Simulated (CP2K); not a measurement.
Runs of CP2K 2026.2 on NbC (Niobocarbide). The structure is cubic, space group Fm-3m (No. 225). Conventional cell: a = 4.469 Å, b = 4.469 Å, c = 4.469 Å, α = 90.00°, β = 90.00°, γ = 90.00°. Around Nb (site symmetry m-3m) lie 6 C at 2.23 Å. C (site symmetry m-3m) has 6 Nb at 2.23 Å as nearest neighbours. 

| potentials or basis | ADDED_MOS | gap on the mesh (eV) | pressure (GPa) |
| --- | --- | --- | --- |
| POTENTIAL_UZH Nb GTH-PBE-q13, C GTH-PBE-q4; ccGRB-D basis | [13] | none | 7.3 |
| GTH_POTENTIALS Nb GTH-PBE-q13, C GTH-PBE-q4; SZV-MOLOPT-SR-GTH basis | [5] | none | (a) |
| POTENTIAL_UZH Nb GTH-PBE-q13, C GTH-PBE-q4; TZV2P-MOLOPT-PBE-GTH basis | [13] | none | 5.8 |
| GTH_POTENTIALS Nb GTH-PBE-q13, C GTH-PBE-q4; TZVP-MOLOPT-SR-GTH, TZVP-MOLOPT-GTH basis | [13] | none | 3.5 |
| POTENTIAL_UZH Nb GTH-PBE-q13, C GTH-PBE-q4; TZVP-MOLOPT-PBE-GTH basis | [13] | none | 5.8 |
| POTENTIAL_UZH Nb GTH-PBE-q13, C GTH-PBE-q4; DZVP-MOLOPT-PBE-GTH basis | [13] | none | (b) |
| GTH_POTENTIALS Nb GTH-PBE-q13, C GTH-PBE-q4; DZVP-MOLOPT-SR-GTH basis | [13] | none | 2.0 |

Alike in all rows: task band structure; level PBE; no spin polarisation; cell as given; k mesh 10 × 10 × 10; smearing fermi-dirac 0.05 eV.

**Question.** Fill in the values left out.

**Answer.** (a) -10.9; (b) 6.0.

Caveats: the basis of atomic orbitals isn't converged, which shifts pressures, moduli and gaps; a minimal basis gives rough bond lengths, pressures and levels (some runs).

A k mesh can miss the band edges, and the runs leave out spin-orbit coupling on Nb.

A gap of «none» marks a metal or a gap under the smearing width.

Cost: 7 timed runs behind this (PBE band structure; inputs of 2 atoms) took 20 s to 2.6 min of wall time each (median 69 s), on one thread of Arm Neoverse V2. Launch command: `OMP_NUM_THREADS=1 cp2k.psmp -i nbc_bands.inp -o nbc_bands.out`. The hosts were shared, so the times are rough.
